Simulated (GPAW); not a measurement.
# WC (Qusongite) (P-6m2) in GPAW: further runs

One crystal, WC (Qusongite), is run at these levels: PBEsol+D3, PBEsol+D3(BJ); tasks: relaxation of cell and atoms.

Everything below comes from runs of GPAW 26.7.0. Logs are shortened: lines on timing, memory, paths and dates and some standing lists are left out, and cuts for length are marked. The log counts tension as positive stress, the text compression.

### 1 Starting point

The structure is hexagonal, space group P-6m2 (No. 187). The conventional cell has a = 2.907 Å, b = 2.907 Å, c = 2.837 Å, α = 90.00°, β = 90.00°, γ = 120.00°. Around W (site symmetry -6m2) lie 6 C at 2.20 Å. Around C (site symmetry -6m2) lie 6 W at 2.20 Å.

### 2 Relaxation of cell and atoms, PBEsol+D3

Input file run.py:

```python
from ase import Atoms
from ase.calculators.mixing import SumCalculator
from ase.filters import FrechetCellFilter
from ase.io import write
from ase.optimize import BFGS
from dftd3.ase import DFTD3
from gpaw import GPAW, PW, setup_paths

setup_paths.insert(0, '.')

atoms = Atoms(['W', 'C'],
              cell=[[2.9065, 0.0, 0.0],
                    [-1.45325, 2.5171028361, 0.0],
                    [0.0, 0.0, 2.8366]],
              scaled_positions=[[0.0, 0.0, 0.0],
                                [0.6666666667, 0.3333333333, 0.5]],
              pbc=True)

calc = GPAW(mode=PW(800),
            xc='PBEsol',
            kpts={'size': (9, 9, 8), 'gamma': True},
            occupations={'name': 'fermi-dirac', 'width': 0.05},
            nbands=19,
            convergence={'density': 1e-05, 'forces': 0.0001},
            maxiter=150,
            txt='gpaw.txt')
atoms.calc = SumCalculator([calc, DFTD3(method='pbesol', damping='d3zero')])
opt = BFGS(FrechetCellFilter(atoms), trajectory='relax.traj', logfile='-')
done = opt.run(fmax=0.02, steps=60)
calc.write('gs.gpw')
write('result.traj', atoms)
print('Converged:', done)
print('Cell:', atoms.cell.cellpar().round(4))
print('Volume:', round(atoms.get_volume(), 4))
print(atoms.get_scaled_positions().round(5))
```

Potentials or basis: PAW data sets generated in the run's folder for this functional, pw.

The run is started by

```console
$ gpaw-setup -f PBEsol C W
$ OMP_NUM_THREADS=1 python run.py
```

gpaw.txt:

```text
__  _  _
 | _ |_)|_||  |
 |__||  | ||/\| - 26.7.0

Input parameters:
  mode=PW(ecut=800.0),
  convergence={'density': 1e-05, 'forces': 0.0001},
  kpts=MonkhorstPack(size=(9, 9, 8), gamma=True),
  maxiter=150,
  nbands=19,
  occupations=Occupations(name='fermi-dirac', width=0.05),
  xc=XC(name='PBEsol')

Diagonalizing LCAO Hamiltonian
Converting LCAO to pw mode

           C

       W

Atoms  # Å, Bohr magnetons
|   | symbol |        x |        y |        z |    initial magnetic moments |
|---|--------|----------|----------|----------|-----------------------------|
| 0 |      W | 0.000000 | 0.000000 | 0.000000 | ( 0.0000,  0.0000,  0.0000) |
| 1 |      C | 1.453250 | 0.839034 | 1.418300 | ( 0.0000,  0.0000,  0.0000) |

Unit cell  # Å
| periodic |         x |        y |        z |  lengths |     angles |
|----------|-----------|----------|----------|----------|------------|
|      yes |  2.906500 | 0.000000 | 0.000000 | 2.906500 |  90.000000 |
|      yes | -1.453250 | 2.517103 | 0.000000 | 2.906500 |  90.000000 |
|      yes |  0.000000 | 0.000000 | 2.836600 | 2.836600 | 120.000000 |

Number of symmetries: 12
Symmetry operations  # r_c * U_cc + t_c -> r_c
|    | kind |            matrix            |
|----|------|------------------------------|
|  0 |  σ   |  1, 1, 0,  0,-1, 0,  0, 0, 1 |
|  1 |  C2  |  1, 1, 0,  0,-1, 0,  0, 0,-1 |
|  2 |  E   |  1, 0, 0,  0, 1, 0,  0, 0, 1 |
|  3 |  σ   |  1, 0, 0,  0, 1, 0,  0, 0,-1 |
|  4 |  C3  |  0, 1, 0, -1,-1, 0,  0, 0, 1 |
|  5 |  S3  |  0, 1, 0, -1,-1, 0,  0, 0,-1 |
|  6 |  σ   |  0,-1, 0, -1, 0, 0,  0, 0, 1 |
|  7 |  C2  |  0,-1, 0, -1, 0, 0,  0, 0,-1 |
|  8 |  σ   | -1, 0, 0,  1, 1, 0,  0, 0, 1 |
[... 137 lines left out ...]
SCF iterations
|iter     | |      energy | eigst |  dens |force |
|---------|-|-------------|-------|-------|------|
|iter:   1| |  -24.025535 | -0.13 |       |      |
|iter:   2| |  -23.571929 | -2.68 | -0.94 |      |
|iter:   3| |  -22.549405 | -1.72 | -1.00 |      |
|iter:   4| |  -22.552266 | -3.58 | -1.71 |      |
|iter:   5| |  -22.557221c| -3.72 | -1.95 |      |
|iter:   6| |  -22.557178c| -5.61 | -3.06 |      |
|iter:   7| |  -22.557180c| -7.01 | -3.65 |      |
|iter:   8| |  -22.557179c| -8.37c| -4.30 |      |
|iter:   9| |  -22.557179c| -8.43c| -4.98 |      |
|iter:  10| |  -22.557179c| -9.44c| -5.91c|      |
|iter:  11| |  -22.557179c|-10.42c| -6.71c|-16.08c|

Converged in 11 steps
Energy contributions relative to reference atoms: (reference = -439665.733139)

Energy contributions:
  Kinetic:          14.461753
  Coulomb:         -16.346755
  Zero:              0.018511
  External:          0.000000
  Xc:              -20.689071
  Entropy:          -0.003233
  Spinorbit:         0.000000
  ----------------------------
  Free energy:     -22.558796
  Extrapolated:    -22.557179
[... 26 lines left out ...]
No gap
No difference between direct/indirect transitions

Stress tensor  # eV/Ang^3
|        x |        y |        z |
|----------|----------|----------|
| 0.021768 | 0.000000 | 0.000000 |
| 0.000000 | 0.021768 | 0.000000 |
| 0.000000 | 0.000000 | 0.029893 |

Forces  # eV/Ang
|       x |       y |       z |
|---------|---------|---------|
| 0.00000 | 0.00000 | 0.00000 |  # W    0
| 0.00000 | 0.00000 | 0.00000 |  # C    1

Interpolating wave functions to new cell

           C

       W

Atoms  # Å, Bohr magnetons
|   | symbol |        x |         y |         z |    initial magnetic moments |
|---|--------|----------|-----------|-----------|-----------------------------|
| 0 |      W | 0.000000 | -0.000000 | -0.000000 | ( 0.0000,  0.0000,  0.0000) |
| 1 |      C | 1.448098 |  0.836060 |  1.413238 | ( 0.0000,  0.0000,  0.0000) |

Unit cell  # Å
| periodic |         x |        y |         z |  lengths |     angles |
|----------|-----------|----------|-----------|----------|------------|
|      yes |  2.896195 | 0.000000 |  0.000000 | 2.896195 |  90.000000 |
|      yes | -1.448098 | 2.508179 | -0.000000 | 2.896195 |  90.000000 |
|      yes |  0.000000 | 0.000000 |  2.826477 | 2.826477 | 120.000000 |

Number of symmetries: 12
Symmetry operations  # r_c * U_cc + t_c -> r_c
|    | kind |            matrix            |
|----|------|------------------------------|
|  0 |  σ   |  1, 1, 0,  0,-1, 0,  0, 0, 1 |
[... 217 lines left out ...]

       W

Atoms  # Å, Bohr magnetons
|   | symbol |        x |         y |        z |    initial magnetic moments |
|---|--------|----------|-----------|----------|-----------------------------|
| 0 |      W | 0.000000 | -0.000000 | 0.000000 | ( 0.0000,  0.0000,  0.0000) |
| 1 |      C | 1.443610 |  0.833469 | 1.409517 | ( 0.0000,  0.0000,  0.0000) |

Unit cell  # Å
| periodic |         x |         y |         z |  lengths |     angles |
|----------|-----------|-----------|-----------|----------|------------|
|      yes |  2.887221 |  0.000000 |  0.000000 | 2.887221 |  90.000000 |
|      yes | -1.443610 |  2.500407 | -0.000000 | 2.887221 |  90.000000 |
|      yes | -0.000000 | -0.000000 |  2.819035 | 2.819035 | 120.000000 |

Number of symmetries: 12
Symmetry operations  # r_c * U_cc + t_c -> r_c
|    | kind |            matrix            |
|----|------|------------------------------|
|  0 |  σ   |  1, 1, 0,  0,-1, 0,  0, 0, 1 |
|  1 |  C2  |  1, 1, 0,  0,-1, 0,  0, 0,-1 |
|  2 |  E   |  1, 0, 0,  0, 1, 0,  0, 0, 1 |
|  3 |  σ   |  1, 0, 0,  0, 1, 0,  0, 0,-1 |
|  4 |  C3  |  0, 1, 0, -1,-1, 0,  0, 0, 1 |
|  5 |  S3  |  0, 1, 0, -1,-1, 0,  0, 0,-1 |
|  6 |  σ   |  0,-1, 0, -1, 0, 0,  0, 0, 1 |
|  7 |  C2  |  0,-1, 0, -1, 0, 0,  0, 0,-1 |
|  8 |  σ   | -1, 0, 0,  1, 1, 0,  0, 0, 1 |
[... 193 lines left out ...]
Stress tensor  # eV/Ang^3
|         x |         y |         z |
|-----------|-----------|-----------|
| -0.026554 |  0.000000 |  0.000000 |
|  0.000000 | -0.026554 |  0.000000 |
|  0.000000 |  0.000000 | -0.023112 |

Forces  # eV/Ang
|       x |       y |       z |
|---------|---------|---------|
| 0.00000 | 0.00000 | 0.00000 |  # W    0
| 0.00000 | 0.00000 | 0.00000 |  # C    1

Interpolating wave functions to new cell

           C

       W

Atoms  # Å, Bohr magnetons
|   | symbol |        x |         y |        z |    initial magnetic moments |
|---|--------|----------|-----------|----------|-----------------------------|
| 0 |      W | 0.000000 | -0.000000 | 0.000000 | ( 0.0000,  0.0000,  0.0000) |
| 1 |      C | 1.443508 |  0.833410 | 1.409869 | ( 0.0000,  0.0000,  0.0000) |

Unit cell  # Å
| periodic |         x |         y |         z |  lengths |     angles |
|----------|-----------|-----------|-----------|----------|------------|
|      yes |  2.887016 |  0.000000 | -0.000000 | 2.887016 |  90.000000 |
|      yes | -1.443508 |  2.500229 |  0.000000 | 2.887016 |  90.000000 |
|      yes | -0.000000 | -0.000000 |  2.819739 | 2.819739 | 120.000000 |

Number of symmetries: 12
Symmetry operations  # r_c * U_cc + t_c -> r_c
|    | kind |            matrix            |
|----|------|------------------------------|
|  0 |  σ   |  1, 1, 0,  0,-1, 0,  0, 0, 1 |
|  1 |  C2  |  1, 1, 0,  0,-1, 0,  0, 0,-1 |
|  2 |  E   |  1, 0, 0,  0, 1, 0,  0, 0, 1 |
|  3 |  σ   |  1, 0, 0,  0, 1, 0,  0, 0,-1 |
|  4 |  C3  |  0, 1, 0, -1,-1, 0,  0, 0, 1 |
|  5 |  S3  |  0, 1, 0, -1,-1, 0,  0, 0,-1 |
|  6 |  σ   |  0,-1, 0, -1, 0, 0,  0, 0, 1 |
|  7 |  C2  |  0,-1, 0, -1, 0, 0,  0, 0,-1 |
|  8 |  σ   | -1, 0, 0,  1, 1, 0,  0, 0, 1 |
[... 137 lines left out ...]
SCF iterations
|iter     | |      energy | eigst |  dens |force |
|---------|-|-------------|-------|-------|------|
|iter:   1| |  -22.556600 | -4.67 |       |      |
|iter:   2| |  -22.556598 | -7.93c| -3.84 |      |
|iter:   3| |  -22.556591c| -7.32 | -3.88 |      |
|iter:   4| |  -22.556590c| -7.64c| -4.54 |      |
|iter:   5| |  -22.556590c| -8.60c| -5.26c|      |
|iter:   6| |  -22.556590c| -9.33c| -5.72c|-16.18c|

Converged in 6 steps
Energy contributions relative to reference atoms: (reference = -439665.733139)
[... 41 lines left out ...]
Stress tensor  # eV/Ang^3
|         x |         y |         z |
|-----------|-----------|-----------|
| -0.026704 |  0.000000 |  0.000000 |
|  0.000000 | -0.026704 |  0.000000 |
|  0.000000 |  0.000000 | -0.021735 |

Forces  # eV/Ang
|        x |        y |       z |
|----------|----------|---------|
|  0.00000 | -0.00000 | 0.00000 |  # W    0
| -0.00000 |  0.00000 | 0.00000 |  # C    1

Interpolating wave functions to new cell

           C

       W

Atoms  # Å, Bohr magnetons
|   | symbol |        x |         y |        z |    initial magnetic moments |
|---|--------|----------|-----------|----------|-----------------------------|
| 0 |      W | 0.000000 | -0.000000 | 0.000000 | ( 0.0000,  0.0000,  0.0000) |
| 1 |      C | 1.443194 |  0.833228 | 1.410479 | ( 0.0000,  0.0000,  0.0000) |

Unit cell  # Å
| periodic |         x |        y |         z |  lengths |     angles |
|----------|-----------|----------|-----------|----------|------------|
|      yes |  2.886387 | 0.000000 | -0.000000 | 2.886387 |  90.000000 |
|      yes | -1.443194 | 2.499685 |  0.000000 | 2.886387 |  90.000000 |
|      yes | -0.000000 | 0.000000 |  2.820957 | 2.820957 | 120.000000 |

Number of symmetries: 12
Symmetry operations  # r_c * U_cc + t_c -> r_c
|    | kind |            matrix            |
|----|------|------------------------------|
|  0 |  σ   |  1, 1, 0,  0,-1, 0,  0, 0, 1 |
|  1 |  C2  |  1, 1, 0,  0,-1, 0,  0, 0,-1 |
|  2 |  E   |  1, 0, 0,  0, 1, 0,  0, 0, 1 |
|  3 |  σ   |  1, 0, 0,  0, 1, 0,  0, 0,-1 |
|  4 |  C3  |  0, 1, 0, -1,-1, 0,  0, 0, 1 |
|  5 |  S3  |  0, 1, 0, -1,-1, 0,  0, 0,-1 |
|  6 |  σ   |  0,-1, 0, -1, 0, 0,  0, 0, 1 |
|  7 |  C2  |  0,-1, 0, -1, 0, 0,  0, 0,-1 |
|  8 |  σ   | -1, 0, 0,  1, 1, 0,  0, 0, 1 |
[... 137 lines left out ...]
SCF iterations
|iter     | |      energy | eigst |  dens |force |
|---------|-|-------------|-------|-------|------|
|iter:   1| |  -22.556559 | -4.16 |       |      |
|iter:   2| |  -22.556556 | -7.43c| -3.56 |      |
|iter:   3| |  -22.556538c| -6.68 | -3.60 |      |
|iter:   4| |  -22.556535c| -8.06c| -4.30 |      |
|iter:   5| |  -22.556536c| -8.04c| -4.79 |      |
|iter:   6| |  -22.556536c| -8.60c| -5.11c|      |
|iter:   7| |  -22.556536c|-10.03c| -5.96c|-16.18c|

Converged in 7 steps
Energy contributions relative to reference atoms: (reference = -439665.733139)

Energy contributions:
  Kinetic:          18.990930
  Coulomb:         -20.146155
  Zero:              0.016989
  External:          0.000000
  Xc:              -21.416696
  Entropy:          -0.003206
  Spinorbit:         0.000000
  ----------------------------
  Free energy:     -22.558139
  Extrapolated:    -22.556536
[... 29 lines left out ...]
Stress tensor  # eV/Ang^3
|         x |         y |         z |
|-----------|-----------|-----------|
| -0.027563 |  0.000000 |  0.000000 |
|  0.000000 | -0.027563 |  0.000000 |
| -0.000000 |  0.000000 | -0.019584 |

Forces  # eV/Ang
|        x |        y |       z |
|----------|----------|---------|
| -0.00000 |  0.00000 | 0.00000 |  # W    0
|  0.00000 | -0.00000 | 0.00000 |  # C    1

# Writing to gs.gpw (mode='')
```

Run time: 75 s. Hardware: 1 thread of Arm Neoverse V1, shared host; peak memory 0.23 GiB.

What came out:

| Item | Value |
| --- | --- |
| Free energy | -23.1429 eV |
| Relaxed volume | 10.18 Å³/atom |
| Relaxed cell | a = 2.886 Å, b = 2.886 Å, c = 2.821 Å, α = 90.00°, β = 90.00°, γ = 120.00° |
| Space group after relaxing (to 0.05 Å) | P-6m2 (No. 187) |
| Energy gained by relaxing | 4.6 meV/atom |
| Ionic steps | 5 |
| Pressure after relaxing | 0.0 GPa |
| Band gap on the k mesh | none (metal or under the smearing width) |
| Dispersion energy per atom | -0.292 eV |

Step by step:
| step | energy change (eV) | largest force (eV/Å) | pressure (GPa) | volume (Å³) |
| --- | --- | --- | --- | --- |
| 1 | 0.0000 | 0.0000 | -7.69 | 20.75 |
| 2 | -0.0074 | 0.0000 | -3.51 | 20.53 |
| 3 | -0.0092 | 0.0000 | 0.07 | 20.35 |
| 4 | -0.0092 | 0.0000 | 0.02 | 20.35 |
| 5 | -0.0092 | 0.0000 | -0.01 | 20.35 |

Final structure:
```
W C
1.0
     2.88639    0.00000    0.00000
    -1.44319    2.49968    0.00000
     0.00000    0.00000    2.82096
W C
1 1
Cartesian
  0.0000 0.0000 0.0000
  1.4432 0.8332 1.4105
```

Caveat: the real-space grid changes only in steps as the cell moves; pairwise dispersion overbinds metals, which lowers pressure and volume.

### 3 Relaxation of cell and atoms, PBEsol+D3(BJ)

run.py, as its differences from that of step 2:

```diff
@@ -26,3 +26,3 @@
             txt='gpaw.txt')
-atoms.calc = SumCalculator([calc, DFTD3(method='pbesol', damping='d3zero')])
+atoms.calc = SumCalculator([calc, DFTD3(method='pbesol', damping='d3bj')])
 opt = BFGS(FrechetCellFilter(atoms), trajectory='relax.traj', logfile='-')
```

Potentials or basis: PAW data sets generated in the run's folder for this functional, pw.

The run is started by

```console
$ gpaw-setup -f PBEsol C W
$ OMP_NUM_THREADS=1 python run.py
```

gpaw.txt:

```text
__  _  _
 | _ |_)|_||  |
 |__||  | ||/\| - 26.7.0

Input parameters:
  mode=PW(ecut=800.0),
  convergence={'density': 1e-05, 'forces': 0.0001},
  kpts=MonkhorstPack(size=(9, 9, 8), gamma=True),
  maxiter=150,
  nbands=19,
  occupations=Occupations(name='fermi-dirac', width=0.05),
  xc=XC(name='PBEsol')

Diagonalizing LCAO Hamiltonian
Converting LCAO to pw mode

           C

       W

Atoms  # Å, Bohr magnetons
|   | symbol |        x |        y |        z |    initial magnetic moments |
|---|--------|----------|----------|----------|-----------------------------|
| 0 |      W | 0.000000 | 0.000000 | 0.000000 | ( 0.0000,  0.0000,  0.0000) |
| 1 |      C | 1.453250 | 0.839034 | 1.418300 | ( 0.0000,  0.0000,  0.0000) |

Unit cell  # Å
| periodic |         x |        y |        z |  lengths |     angles |
|----------|-----------|----------|----------|----------|------------|
|      yes |  2.906500 | 0.000000 | 0.000000 | 2.906500 |  90.000000 |
|      yes | -1.453250 | 2.517103 | 0.000000 | 2.906500 |  90.000000 |
|      yes |  0.000000 | 0.000000 | 2.836600 | 2.836600 | 120.000000 |

Number of symmetries: 12
Symmetry operations  # r_c * U_cc + t_c -> r_c
|    | kind |            matrix            |
|----|------|------------------------------|
|  0 |  σ   |  1, 1, 0,  0,-1, 0,  0, 0, 1 |
|  1 |  C2  |  1, 1, 0,  0,-1, 0,  0, 0,-1 |
|  2 |  E   |  1, 0, 0,  0, 1, 0,  0, 0, 1 |
|  3 |  σ   |  1, 0, 0,  0, 1, 0,  0, 0,-1 |
[... 689 lines left out ...]
Interpolating wave functions to new cell

           C

       W

Atoms  # Å, Bohr magnetons
|   | symbol |        x |         y |        z |    initial magnetic moments |
|---|--------|----------|-----------|----------|-----------------------------|
| 0 |      W | 0.000000 | -0.000000 | 0.000000 | ( 0.0000,  0.0000,  0.0000) |
| 1 |      C | 1.440404 |  0.831617 | 1.405122 | ( 0.0000,  0.0000,  0.0000) |

Unit cell  # Å
| periodic |         x |         y |         z |  lengths |     angles |
|----------|-----------|-----------|-----------|----------|------------|
|      yes |  2.880807 | -0.000000 |  0.000000 | 2.880807 |  90.000000 |
|      yes | -1.440404 |  2.494852 | -0.000000 | 2.880807 |  90.000000 |
|      yes |  0.000000 |  0.000000 |  2.810245 | 2.810245 | 120.000000 |

Number of symmetries: 12
Symmetry operations  # r_c * U_cc + t_c -> r_c
|    | kind |            matrix            |
|----|------|------------------------------|
|  0 |  σ   |  1, 1, 0,  0,-1, 0,  0, 0, 1 |
|  1 |  C2  |  1, 1, 0,  0,-1, 0,  0, 0,-1 |
|  2 |  E   |  1, 0, 0,  0, 1, 0,  0, 0, 1 |
|  3 |  σ   |  1, 0, 0,  0, 1, 0,  0, 0,-1 |
|  4 |  C3  |  0, 1, 0, -1,-1, 0,  0, 0, 1 |
|  5 |  S3  |  0, 1, 0, -1,-1, 0,  0, 0,-1 |
|  6 |  σ   |  0,-1, 0, -1, 0, 0,  0, 0, 1 |
|  7 |  C2  |  0,-1, 0, -1, 0, 0,  0, 0,-1 |
|  8 |  σ   | -1, 0, 0,  1, 1, 0,  0, 0, 1 |
[... 137 lines left out ...]
SCF iterations
|iter     | |      energy | eigst |  dens |force |
|---------|-|-------------|-------|-------|------|
|iter:   1| |  -22.550851 | -4.45 |       |      |
|iter:   2| |  -22.550849 | -7.69c| -3.76 |      |
|iter:   3| |  -22.550841c| -7.08 | -3.81 |      |
|iter:   4| |  -22.550840c| -8.10c| -4.43 |      |
|iter:   5| |  -22.550840c| -8.28c| -5.00c|      |
|iter:   6| |  -22.550840c| -8.79c| -5.41c|-16.05c|

Converged in 6 steps
Energy contributions relative to reference atoms: (reference = -439665.733139)
[... 41 lines left out ...]
Stress tensor  # eV/Ang^3
|         x |         y |         z |
|-----------|-----------|-----------|
| -0.044968 | -0.000000 |  0.000000 |
| -0.000000 | -0.044968 |  0.000000 |
|  0.000000 |  0.000000 | -0.048461 |

Forces  # eV/Ang
|       x |       y |       z |
|---------|---------|---------|
| 0.00000 | 0.00000 | 0.00000 |  # W    0
| 0.00000 | 0.00000 | 0.00000 |  # C    1

# Writing to gs.gpw (mode='')
```

It took 65 s on 1 thread of Arm Neoverse V1, shared host; peak memory 0.23 GiB.

Results:

```yaml
Free_energy: -23.4747 eV
Relaxed_volume: 10.10 Å³/atom
Relaxed_cell: a = 2.881 Å, b = 2.881 Å, c = 2.810 Å, α = 90.00°, β = 90.00°, γ = 120.00°
Space_group_after_relaxing_to_0.05_Å: P-6m2 (No. 187)
Energy_gained_by_relaxing: 9.3 meV/atom
Ionic_steps: 4
Pressure_after_relaxing: 0.0 GPa
Band_gap_on_the_k_mesh: none (metal or under the smearing width)
Dispersion_energy_per_atom: -0.461 eV
```

Stress tensor (GPa, compression positive):
```
-0.15  0.00  0.00
 0.00 -0.15  0.00
 0.00  0.00  0.28
```

The path:
| step | energy change (eV) | largest force (eV/Å) | pressure (GPa) | volume (Å³) |
| --- | --- | --- | --- | --- |
| 1 | 0.0000 | 0.0000 | -10.93 | 20.75 |
| 2 | -0.0152 | 0.0000 | -4.95 | 20.44 |
| 3 | -0.0186 | 0.0000 | 0.13 | 20.19 |
| 4 | -0.0186 | 0.0000 | 0.00 | 20.20 |

Final structure:
```
W C
1.0
     2.88081    0.00000    0.00000
    -1.44040    2.49485    0.00000
     0.00000    0.00000    2.81024
W C
1 1
Direct
  0.00000 0.00000 0.00000
  0.66667 0.33333 0.50000
```

Levels at points of the mesh, in eV from the Fermi level:
```
           k point  band 5  band 6  band 7  band 8  band 9  band 10  band 11  band 12  band 13  band 14
(0.00, 0.00, 0.00)  -14.61   -4.47   -3.44   -3.44    0.11     3.35     3.35     5.80     5.80     6.60
(0.00, 0.00, 0.50)  -10.42   -8.80   -2.09   -2.09   -0.62    -0.62     3.80     4.59     4.59    10.21
```

Caveat: the real-space grid changes only in steps as the cell moves; pairwise dispersion overbinds metals, which lowers pressure and volume.
